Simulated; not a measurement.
# NiH (Fm-3m): relaxation

Computed with LDA, PAW on the program's default frozen-core files (fitted under PBE), scalar-relativistic; not a measurement.

The structure is one entry of a database and needn't be the stable phase.

Command:

```sh
dft run input.yaml --threads 1 --pin off --max-ram 3072MiB --backend cpu --events-out ev --progress --plain --runs-dir out
```

Input file:

```yaml
crystal:
  lattice:
    - [0.0, 1.8386712457, 1.8386712457]
    - [1.8386712457, 0.0, 1.8386712457]
    - [1.8386712457, 1.8386712457, 0.0]
  atoms:
    - { symbol: Ni, position: [0.0, 0.0, 0.0] }
    - { symbol: H, position: [0.5, 0.5, 0.5] }
kpoints:
  mp_grid: { grid: [16, 16, 16] }
scf:
  occupations: { method: fermi_dirac, width: 0.1 }
hamiltonian:
  xc: lda
  pseudopotentials: { kind: paw }
relax:
  f_tol: 0.002
  max_steps: 80
  cell: {}
output:
  forces: true
  stress: true
```

The program printed:

```
Warning: RAYON_NUM_THREADS=1 ignored (pool sized by the plan → 1); use --threads N
Engine: dft, aarch64-unknown-linux-gnu
Pseudopotentials: kind: paw
Pseudopotential: Ni, paw, valence charge 18, recommended cutoff 420 eV (normal), Ni.paw
Pseudopotential: H, paw, valence charge 1, recommended cutoff 420 eV (normal), H.paw
Functional definition: SPW92
  exchange = slater_x
  correlation = pw_c
Crystal: 2 atoms, lattice volume = 12.432 Å³
Basis set: ecut = 420 eV, 259 PW (Γ)
Bands: 14, of which v1, the nominal top of the filled ones, is band 10 counted from 1 (9 counted from 0)
Symmetry: 48 space group operations
Space group: Fm-3m (ITA 225), of the structure as read, at distance tolerance 2.3e-5 Å
k-points: 145 of 4096
Non-local potential: Ni, projectors of the file, l = 0: 3, l = 1: 2, l = 2: 3, l = 3: 1
Non-local potential: H, projectors of the file, l = 0: 2, l = 1: 1
PAW form: soft (Blöchl's): semilocal exchange-correlation on the pseudo side does not see the compensation charge
[... 78 lines left out ...]
Harris-Foulkes:  -5789.307853 eV  (|F-HF|=9.09e-13)
Internal energy: -5789.281093 eV  (E = F + TS)
E sigma→0 (E₀):  -5789.294473 eV
Entropy (-TS):   -0.026760 eV (-13.380 meV/atom)
Fermi energy:    17.829774 eV
--- Per-component energies (eV) ---
  E_band       = -280.120315
  E_kinetic    = 300.528819
  E_local      = -3520.174874  (includes V_loc(G=0)·N_el)
  E_nonlocal   = 644.955853
  E_hartree    = 1475.483945
  E_xc         = -94.634795
  E_vxc        = -122.631231  (∫ρ·V_xc dr)
  E_paw        = -1567.778375  (= ΣΔE_a)
  E_vpaw       = -533.765854  (= ΣTr[D̂ρ^β])
  E_aug_tail   = -0.000916  (compensation charges beyond the density's cutoff)
  E_ewald      = -3028.094870
  E_core_change = 0.434120  (= ΣΔE_core)
  E_smearing   = -0.026760  (= −TS)
  E_closure    = -0.000000  (closes the sum)
  Σ components = -5789.307853   (vs F -5789.307853, Δ=0.00e0)
--- Forces (eV/Å), atoms counted from 1 ---
  atom   1  Ni    -0.00000000    -0.00000000     0.00000000
  atom   2  H      0.00000000     0.00000000    -0.00000000
  max |Σ_I F_I| component: 9.20e-31 eV/Å
--- Stress (GPa, compression-positive) ---
       -0.023984       0.000000       0.000000
        0.000000      -0.023984       0.000000
        0.000000       0.000000      -0.023984
  P = ⅓ Tr σ = -0.0240 GPa (-0.240 kbar)
--- Relaxed structure (4 steps of the walk, 4 accepted, 1 SCFs on fresh bases) ---
  F+E_penalty+E_count = -5789.30785316 eV   max|allowed force component| = 1.906e-30 eV/Å   (the final SCF, on the basis selected at the relaxed cell)
  cell:  # Å, volume = 12.0194 Å³
    - [-9.94990812204885e-34, 1.818101050846243, 1.818101050846243]
    - [1.818101050846243, -1.1146126321959105e-34, 1.818101050846243]
    - [1.818101050846243, 1.818101050846243, -8.166527910535392e-34]
  atoms:
    - { symbol: Ni, position: [2.4440674467570373e-34, -2.0076268312647063e-34, -1.3093218464770295e-34] }
    - { symbol: H, position: [0.49999999999999994, 0.49999999999999994, 0.49999999999999994] }
```

The run converged.

Relaxation:

Relaxation of a crystal by Kohn-Sham DFT from the given cell to forces under 2 meV/angstrom; pressure positive in compression.

```json
{"Energy change": "-5.04 meV/atom", "Volume change": "-3.319 %", "Length change (a, b, c)": "-1.119, -1.119, -1.119 %", "Start pressure": "-7.57 GPa"}
```

Keep in mind: frozen-core PAW files fitted under PBE, their cores solved anew for the functional of the run; no spin polarisation, a magnetic state may lie lower.

Time and hardware: 6.2 s on 1 thread of Arm Neoverse V2, with other jobs on the host, peak memory 0.29 GiB.
